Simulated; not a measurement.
## WN2: moving W off its site

WN2, P6_3/mmc, a = 2.902 Å, c = 7.740 Å. The structure is a Materials Project entry; whether it is the stable form wasn't checked. The program: PBEsol, PAW, 420 eV, Γ-centred 12×12×4 mesh on 6 atoms, Gaussian smearing 0.05 eV; no spin polarisation.

```xyz
6
Lattice="2.9015 0.0000 0.0000 -1.4508 2.5128 0.0000 0.0000 0.0000 7.7396" Properties=species:S:1:pos:R:3 pbc="T T T"
W     0.0000    1.6752    5.8047
W     1.4508    0.8376    1.9349
N     0.0000    0.0000    7.0420
N     0.0000    0.0000    0.6976
N     0.0000    0.0000    3.1722
N     0.0000    0.0000    4.5674
```

Atom 1 (W) moves by x along the unit vector (1.000, 0.000, 0.000), with its periodic images; all else is held. y is the free energy of the cell over the start, F the force along the path summed over the moved atoms. Symmetry makes y even in x.

```tsv
x (Å)	y (meV)	F (eV/Å)
-0.200	?	?
-0.100	137.4	2.74
0.000	0.0	0.00
0.025	8.6	-0.69
0.050	34.5	-1.38
0.075	77.5	-2.06
0.125	214.2	-3.40
0.150	307.5	-4.06
0.175	417.0	-4.70
```

Task: Fit y = c2 x² + c4 x⁴ to the energies of the other rows, give the force constant, and predict energy and force of the missing row.

Result: Least squares on the rows shown. y = 13805 x² − 6171.7 x⁴. The force constant is 2 c2 = 27.6 eV/Å² (for all images moving together, not for a lone atom). The force −dy/dx at the missing row is 5.32 eV/Å (computed 5.32). At x = -0.200 the fit asked for gives 542.3 meV. The run gave 542.3 meV, the same to the digits shown.

Spin–orbit coupling is left out, which can shift energies with elements as heavy as these.

Cost: 9 runs of about 3.7 core-minutes in all, on Intel Xeon Platinum 8375C (Ice Lake) (shared hosts).